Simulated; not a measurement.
This session for cell relaxations under several functionals of ZrN, space group P6_3/mmc with the program through its Python package holds a mistake.

Input file `zrn.extxyz`:
```text
4
Lattice="3.18724614 0.0 0.0 -1.59362307 2.76023613 0.0 0.0 0.0 5.49017149" Properties=species:S:1:pos:R:3 pbc="T T T"
Zr   -0.00000002    1.84015743    1.37254287
Zr    1.59362309    0.92007870    4.11762862
N     0.00000000    0.00000000    0.00000000
N     0.00000000    0.00000000    2.74508574
```

The cells in order, each with its output:

**Cell 1**
```python
import dft as az
import numpy as np
```

**Cell 2**
```python
def edges_and_angles(cell):
    cell = np.asarray(cell)
    a, b, c = np.linalg.norm(cell, axis=1)
    cosines = cell[1] @ cell[2] / (b * c), cell[0] @ cell[2] / (a * c), cell[0] @ cell[1] / (a * b)
    return (a, b, c, *np.degrees(np.arccos(cosines)))
```

**Cell 3**
```python
system = az.Crystal.from_extxyz("zrn.extxyz")

calculation = (
    system.calculation()
    .kpoints(4, 4)
    .occupations("Gaussian", width=0.1)
    .scf(tolerance=1e-09)
    .basis(550)
    .relax(cell=True, max_steps=30)
)
```
Output:
```text
Traceback (most recent call last):
  File "<cell 3>", line 5, in <module>
    .kpoints(4, 4)
     ~~~~~~~^^^^^^
  ...
dft.errors.InputError: .kpoints: what is read by position is the divisions, one whole number for all three axes or three, or the one word "gamma", got (4, 4). The rest is named: spacing=, density=, length=, shift= (mesh steps: half a step is 0.5), center=, and points= for k-points listed one by one  [kpoints.mp_grid.grid]
```

Why does it end like this?

The fault: the mesh has two divisions, not one or three. The correction:

```diff
--- before
+++ after
@@
     system.calculation()
-    .kpoints(4, 4)
+    .kpoints(9, 9, 5, center="gamma")
     .occupations("Gaussian", width=0.1)
```

Notebook, run cell by cell (the value of a cell's last expression is shown):

(earlier cells as before)

```python
system = az.Crystal.from_extxyz("zrn.extxyz")

calculation = (
    system.calculation()
    .kpoints(9, 9, 5, center="gamma")
    .occupations("Gaussian", width=0.1)
    .scf(tolerance=1e-09)
    .basis(550)
    .relax(cell=True, max_steps=30)
)
```

```python
levels = [("pbesol", "d3bj"), ("lda", "none"), ("blyp", "d3bj")]
print("level            a       b       c    alpha   beta  gamma  V/atom  steps")
for name, dispersion in levels:
    seen = []
    run = calculation.functional(name, dispersion=dispersion).session().plan()
    done = run.execute(on_event=lambda e: seen.append(e) if e["event"] == "relax_step" else None)
    cell = done.lattice.cell_ang
    label = name if dispersion == "none" else f"{name}+{dispersion}"
    print("{:13s} {:7.4f} {:7.4f} {:7.4f} {:6.2f} {:6.2f} {:6.2f}".format(label, *edges_and_angles(cell)), f"{abs(np.linalg.det(cell)) / len(done.lattice.sites):7.3f} {len(seen):5d}")
```

    level            a       b       c    alpha   beta  gamma  V/atom  steps
    DeckWarning: relax.cell: scf.convergence.dr2_threshold = 1e-9 eV is looser than the 4e-10 eV advised for a relaxation that steers and ends on the stress (1e-10 eV for each atom of the cell: 4). What [...]
    pbesol+d3bj    3.1374  3.1374  5.4066  90.00  90.00 120.00  11.522     6
    lda            3.1409  3.1409  5.4130  90.00  90.00 120.00  11.562     6
    blyp+d3bj      3.1615  3.1615  5.4801  90.00  90.00 120.00  11.859     5

Notes:
- No spin polarisation was allowed.
- Forces vanish by symmetry, so the ions can't move, and the end may be a saddle.
- BLYP and dispersion corrections can be off by several per cent in the lattices of metals, and by several GPa in the pressure at a fixed cell.
- For a metal this k-point mesh is coarse: on a finer one energies can move by several to tens of meV an atom and pressures by half a GPa or more, differences at one mesh by less.
- This cell is a computed structure, which may not be the phase found in nature.
- Warnings are shown shortened and without file and line.
- By the engine's processor time: 35 s on 1 thread of Intel(R) Xeon(R) Processor @ 2.30GHz, on a shared host, peak memory 0.57 GiB.
